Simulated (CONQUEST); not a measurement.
SnP under changes of volume

One of the cells (22.385 Å³/atom); the others are scaled copies at fixed shape and fractional positions:

```xyz
4
Lattice="3.8407 0.0000 0.0000 0.0000 3.8407 0.0000 0.0000 0.0000 6.0701" Properties=species:S:1:pos:R:3 pbc="T T T"
Sn    0.0000    0.0000    0.0037
Sn    1.9203    1.9203    3.0387
P     0.0000    0.0000    3.4684
P     1.9203    1.9203    0.4334
```

The cell comes from a database or a generator and needn't be the stable form of this composition.

* Program: CONQUEST 1.3
* Functional: PBE
* Potentials or basis: PseudoDojo NC PBE, SZ, grid of 36 × 36 × 60 points
* k mesh: 6 × 6 × 4
* Occupations: fermi-dirac, width 0.027 eV
* Spin: collinear spin, ferrimagnetic start
* Starting moments: [0.5, -0.25, 0.0, 0.0] μB

| volume (Å³/atom) | energy over the lowest point (meV/atom) | pressure (GPa) | largest force (eV/Å) |
| --- | --- | --- | --- |
| 21.042 | 181.66 | 17.3 | 0.723 |
| 21.489 | 136.85 | 15.0 | 0.645 |
| 21.937 | 97.94 | 12.9 | 0.580 |
| 22.385 | ? | ? | ? |
| 22.832 | 37.77 | 8.6 | 0.445 |
| 23.280 | 16.62 | 6.7 | 0.382 |
| 23.728 | 0.00 | 5.3 | 0.328 |

What does the run at 22.385 Å³/atom give?

Energy over the lowest point 64.77 meV/atom; pressure 10.8 GPa; largest force 0.511 eV/Å.

Worked out: A Birch-Murnaghan fit of order 3 (a polynomial in V^(-2/3)) to the other rows has no minimum within the range. It gives 65.05 meV/atom at 22.385 Å³/atom, against the run's 64.77, and -dE/dV = 10.7 GPa, against 10.8.

Energies are extrapolated to zero smearing.

Caveats: the atomic basis is small; the basis of atomic orbitals isn't converged, which shifts pressures, moduli and gaps.

Run times: 7 timed runs behind this (PBE equation of state) took 26 to 31 s of wall time each (median 29 s), on one thread of Intel Xeon Platinum 8259CL (Skylake/Cascade Lake). Launch command: `Conquest`. The hosts were shared, so the times are rough.
